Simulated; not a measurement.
Sensitivity of the gradients in P to the input

This input was run with an electronic-structure code:

```yaml
crystal:
  lattice:
    - [1.655, -5.25, 0.0]
    - [1.655, 5.25, 0.0]
    - [0.0, 0.0, 4.38]
  atoms:
    - { symbol: P, position: [0.1021968657, 0.8978031343, 0.9203479737] }
    - { symbol: P, position: [0.6021968657, 0.3978031343, 0.5796520263] }
    - { symbol: P, position: [0.8978031343, 0.1021968657, 0.0796520263] }
    - { symbol: P, position: [0.3978031343, 0.6021968657, 0.4203479737] }
kpoints:
  mp_grid: { grid: [9, 9, 6] }
scf:
  occupations: { method: fermi_dirac, width: 0.05 }
  eigensolver: { kind: davidson }
hamiltonian:
  xc: pbe
  pseudopotentials: { kind: paw, frozen_core: stored }
output:
  forces: true
  stress: true
  populations: true
  efg: {}
basis:
  precision: f64
accuracy: high
```

It converged. Of its output the block on the nuclei alone is shown, without the SCF iterations, energies, forces and stress (one atom of each set):

```
--- PAW observables at the nuclei: V_zz in 10²¹ V/m², potentials from the cell's mean, atoms counted from 1 ---
  atom   1  P  V_zz =    -7.209717   η = 0.0617   by run symmetry: allowed
            electrostatic potential = -1493.024855 V   contact ρ = none
```

Q: Can these gradients be trusted, and how do they compare with a run on standard settings?

A: They agree with the standard run. Against the standard input the change is `scf.eigensolver.kind`: not typed → davidson; `basis.precision`: not typed → f64; `accuracy`: not typed → high. A site carries the number of its first atom; V_zz in 10²¹ V/m².

| site | atom | V_zz standard | η standard | V_zz here | η here |
| --- | --- | --- | --- | --- | --- |
| P | 1 | -7.21 | 0.06 | -7.21 | 0.06 |

All printed values agree.

On the reference run: With no gap above 0.1 eV, as in a metal, the gradients can converge slowly in k. Semilocal functionals make gaps too small and can close them, so the real compound need not be a metal.

Cost: of two timed runs behind this (inputs of 4 atoms), the shorter took 9 s of wall time and the longer 18 s, on one thread of Intel Xeon Platinum 8259CL (Skylake/Cascade Lake). Launch command: `dft run input.yaml --threads 1 --pin off --max-ram 3072MiB --backend cpu --events-out ev --progress --plain --runs-dir out`. The hosts were shared, so the times are rough. The program was a development build.
